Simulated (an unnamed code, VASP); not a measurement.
**Two plane-wave programs on BP**

Contents of INCAR:

```
  PREC = Accurate
  ENCUT = 520
  EDIFF = 1E-6
  ISMEAR = 0
  SIGMA = 0.05
  LREAL = F
  LASPH = T
  NELM = 100
  ALGO = Fast
  ISIF = 2
  LWAVE = F
  LCHARG = F
  GGA = CA
  NBANDS = 16
```

Contents of KPOINTS:

```
Automatic mesh
0
Gamma
  12 12 6
```

Contents of POSCAR:

```
BP
1.0
    3.1883156361      0.0000000000      0.0000000000
   -1.5941578181      2.7611623362      0.0000000000
    0.0000000000      0.0000000000      5.0255698535
B P
2 2
Direct
    0.6666666667      0.3333333333      0.5004073400
    0.3333333333      0.6666666667      0.0004073400
    0.6666666667      0.3333333333      0.8745926600
    0.3333333333      0.6666666667      0.3745926600
```

Input for the unnamed code:

```yaml
crystal:
  lattice:
    - [3.1883156361, 0.0, 0.0]
    - [-1.5941578181, 2.7611623362, 0.0]
    - [0.0, 0.0, 5.0255698535]
  atoms:
    - { symbol: B, position: [0.6666666667, 0.3333333333, 0.50040734] }
    - { symbol: B, position: [0.3333333333, 0.6666666667, 0.00040734] }
    - { symbol: P, position: [0.6666666667, 0.3333333333, 0.87459266] }
    - { symbol: P, position: [0.3333333333, 0.6666666667, 0.37459266] }
basis:
  ecutwfc: 420
kpoints:
  mp_grid: { grid: [12, 12, 6] }
hamiltonian:
  xc: lda
scf:
  occupations: { method: gaussian, width: 0.05 }
output:
  forces: true
  stress: true
  eigenvalues: true
```

Change from the starting cell: strain +0.000 along x and y, -0.050 along z, atoms carried along.

Alike in both runs: task single point; functional LDA; k mesh 12 × 12 × 6; occupations gaussian, width 0.05 eV; no spin polarisation.

```csv
,VASP,unnamed code
version,VASP 6.6.1,unnamed code
potentials or method,"VASP PAW LDA potentials, release 64 (B, P)","scalar-relativistic, plane waves, PAW"
plane-wave cutoff (eV),520,420
valence electrons in the cell,16,16
```

|  | VASP | unnamed code | unnamed code less VASP |
| --- | --- | --- | --- |
| gap on the k mesh at the Fermi level (eV) | 0.64 | 0.64 | +0.002 |
| least direct gap on the mesh (eV) | 2.29 | 2.29 | 0.000 |
| pressure (GPa) | 5.0 | 5.1 | +0.11 |
| largest component of the traceless stress (GPa) | 18.78 | 18.78 | +0.001 |
| rms of the force components (eV/Å) | 0.334 | 0.336 | +0.0028 |

Atom by atom the forces differ by 0.003 eV/Å (rms over components).

A k mesh can miss the band edges.

Run times:

|  | unnamed code | VASP |
| --- | --- | --- |
| wall time | 2.8 s | not given |
| run on | 1 thread | 1 core |
| processor | not recorded | Intel Xeon 6975P-C (Granite Rapids) |
| launch command | `dft run input.yaml --threads 1 --pin off --max-ram 1228MiB --backend cpu --events-out ev --progress --plain --runs-dir out` | `mpirun -np 1 vasp_std > vasp.out` |

Each run was timed once on a host shared with other jobs, which can slow it. A run may also have computed things that aren't shown. The unnamed code was a development build.
